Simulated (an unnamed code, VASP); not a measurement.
YN: VASP beside the unnamed code

```
Y N
1.0
     0.00000    2.66553    2.66553
     2.66553    0.00000    2.66553
     2.66553    2.66553    0.00000
Y N
1 1
Direct
  0.00000 0.00000 0.00000
  0.25000 0.25000 0.25000
```

Change from the starting cell: volume scaled by 1.02.

Alike in both runs: task single point; functional PBE; k mesh 9 × 9 × 9; occupations fermi-dirac, width 0.05 eV; no spin polarisation.

```csv
,VASP,unnamed code
version,VASP 6.6.1,unnamed code
potentials or method,"VASP PAW PBE potentials, release 64 (Y_sv, N)",unnamed-code PAW
plane-wave cutoff (eV),520,420
valence electrons in the cell,16,16
```

The unnamed code gave:

| Quantity | Value |
| --- | --- |
| gap on the k mesh at the Fermi level (eV) | 2.05 |
| least direct gap on the mesh (eV) | 2.31 |
| pressure (GPa) | -3.1 |

Task: What did VASP give for the same quantities?

Result: gap on the k mesh at the Fermi level (eV): 2.03; least direct gap on the mesh (eV): 2.31; pressure (GPa): -3.3.

Caveats: an odd mesh through Γ misses points on the zone boundary, where band edges often lie (VASP); odd divisions of the mesh miss points on the zone boundary, where band edges often lie, so the gap on the mesh can be too wide (unnamed code).

How long it took:

- unnamed code: 3.2 s of wall time on 2 threads of an AMD EPYC (Zen 3), started by `dft run input.yaml --threads 2 --pin off --max-ram 5120MiB --backend cpu --events-out ev --progress --plain --runs-dir out`.

Each run was timed once on a host shared with other jobs, which can slow it. A run may also have computed things that aren't shown. The unnamed code was a development build.
